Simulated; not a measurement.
# Varying the input for Bi

The reference input for the program (plane-wave DFT with PAW):

```yaml
crystal:
  lattice:
    - [3.488598, -3.132578, 0.0]
    - [3.488598, 3.132578, 0.0]
    - [-1.260235, 0.0, 3.11355]
  atoms:
    - { symbol: Bi, position: [0.246939, 0.246939, 0.142618] }
    - { symbol: Bi, position: [0.753061, 0.753061, 0.857382] }
basis:
  ecutwfc: 420
kpoints:
  mp_grid: { grid: [4, 4, 6] }
hamiltonian:
  xc: pbe
scf:
  occupations: { method: gaussian, width: 0.1 }
output:
  forces: true
  stress: true
  eigenvalues: true
```

Command:

```bash
dft run input.yaml --threads 1 --pin off --max-ram 1331MiB --backend cpu --events-out ev --progress --plain --runs-dir out
```

The run converges in 7 SCF iterations on 34 irreducible k-points: pressure -0.05 GPa, largest force 0.111 eV/Å, no gap.

Settings here are deliberately varied, not converged. Each trial's input is given as a difference from the reference's; energies are extrapolated to zero smearing where there is one, and pressure is positive in compression. Charged cells sit in a uniform background, and their pressures hang on that convention.

**Question.** Trial 1:

```diff
+total_charge: -1
 kpoints:
-  mp_grid: { grid: [4, 4, 6] }
+  mp_grid: { grid: [1, 3, 2] }
 hamiltonian:
-  xc: pbe
+  xc: blyp
+  dispersion: none
 scf:
-  occupations: { method: gaussian, width: 0.1 }
+  occupations: { method: methfessel_paxton, width: "0.02 Ry" }
+  n_extra_bands: 20
+  mixing: { ndim: 6, preconditioner: ldos }
+  initial_density: { chi_scale: 0, normalization: atom }
+  max_iter: 89
```

How does this run end?

**Answer.** The run converges in 8 SCF iterations on 4 irreducible k-points: pressure 8.67 GPa (with the neutralising background of the charged cell), largest force 0.629 eV/Å, no gap. It warns that the mesh lowers the symmetry. Forces of BLYP on these PAW sets can be off by 10 %.

**Question.** Trial 2:

```diff
 basis:
-  ecutwfc: 420
+  ecutwfc: 370
 kpoints:
-  mp_grid: { grid: [4, 4, 6] }
+  mp_grid: { grid: [1, 1, 1], shift: [0.58, 0.61, 0.5] }
 hamiltonian:
-  xc: pbe
+  xc: revpbe
```

How does this run end?

**Answer.** The run converges in 8 SCF iterations on 1 irreducible k-point: pressure 6.84 GPa, largest force 4.435 eV/Å, gap on the sampled k-points 0.59 eV (the reference is a metal, so it comes from the sampling or the changed settings). It warns that the cutoff lies under the recommended one, 420 eV for these potentials. Forces of revPBE on these PAW sets can be off by 10 %.

**Question.** Trial 3:

```diff
 kpoints:
-  mp_grid: { grid: [4, 4, 6] }
+  mp_grid: { kspacing: 0.58 }
 hamiltonian:
-  xc: pbe
+  xc: hse
 scf:
+  n_extra_bands: 8
+  max_iter: 79
 output:
+  populations: true
```

What does the program give?

**Answer.** The program refuses the input:

```text
Error: YAML parse error: error: line 14 column 7: hamiltonian.xc: unknown variant `hse`, expected one of `lda`, `lda-pw`, `pw92`, `pbe`, `pbesol`, `rpbe`, `revpbe`, `blyp`, `pbe0`, `revpbe0`, `b3lyp`, `b3lyp5`, `hse06`, `wpbeh`, `hiss`, `lc_wpbe`, `cam_b3lyp`, `hf`, `r2scan` …
```

Next try, with these keys changed back:

```diff
 hamiltonian:
-  xc: hse
+  xc: pbe
```

The run converges in 6 SCF iterations on 14 irreducible k-points: energy 106 meV per atom above the reference, pressure 0.54 GPa, largest force 0.055 eV/Å, no gap.

**Question.** Trial 4:

```diff
 basis:
-  ecutwfc: 420
+  ecutwfc: 160
```

What does the program give?

**Answer.** The run converges in 8 SCF iterations on 34 irreducible k-points: energy 46.07 eV per atom above the reference, pressure -1.58 GPa (unreliable at so low a cutoff), largest force 1.156 eV/Å (unreliable too), no gap. It warns that the cutoff lies under the recommended one, 420 eV for these potentials.

**Question.** Trial 5 (volume scaled):

```diff
 crystal:
   lattice:
-    - [3.488598, -3.132578, 0.0]
-    - [3.488598, 3.132578, 0.0]
-    - [-1.260235, 0.0, 3.11355]
+    - [3.5117019713, -3.1533241543, 0.0]
+    - [3.5117019713, 3.1533241543, 0.0]
+    - [-1.2685811704, 0.0, 3.1341701374]
 basis:
-  ecutwfc: 420
+  ecutwfc: 170
 scf:
-  occupations: { method: gaussian, width: 0.1 }
+  occupations: { method: gaussian, width: 0.5 }
```

What happens?

**Answer.** The run converges in 8 SCF iterations on 34 irreducible k-points: energy 30.98 eV per atom above the reference, pressure 0.25 GPa (unreliable at so low a cutoff), largest force 0.550 eV/Å (unreliable too), no gap. It warns that the cutoff lies under the recommended one, 420 eV for these potentials.

**Question.** Trial 6:

```diff
-basis:
-  ecutwfc: 420
+basis: {}
 hamiltonian:
+  pseudopotentials: { kind: nc }
 scf:
+  n_extra_bands: 3
```

What does the program give?

**Answer.** The run converges in 7 SCF iterations on 34 irreducible k-points: at 898 eV, the cutoff that these potentials take when none is typed, pressure 0.00 GPa, largest force 0.109 eV/Å, no gap.

Wall-clock times with 2 atoms in the input, where recorded: revPBE single point, 1.1 s; BLYP single point, 1.7 s; PBE single point (5 runs), 2 to 18 s each. They ran on one thread (processor not recorded). Each time covers all that its run computed. The program was a development build.
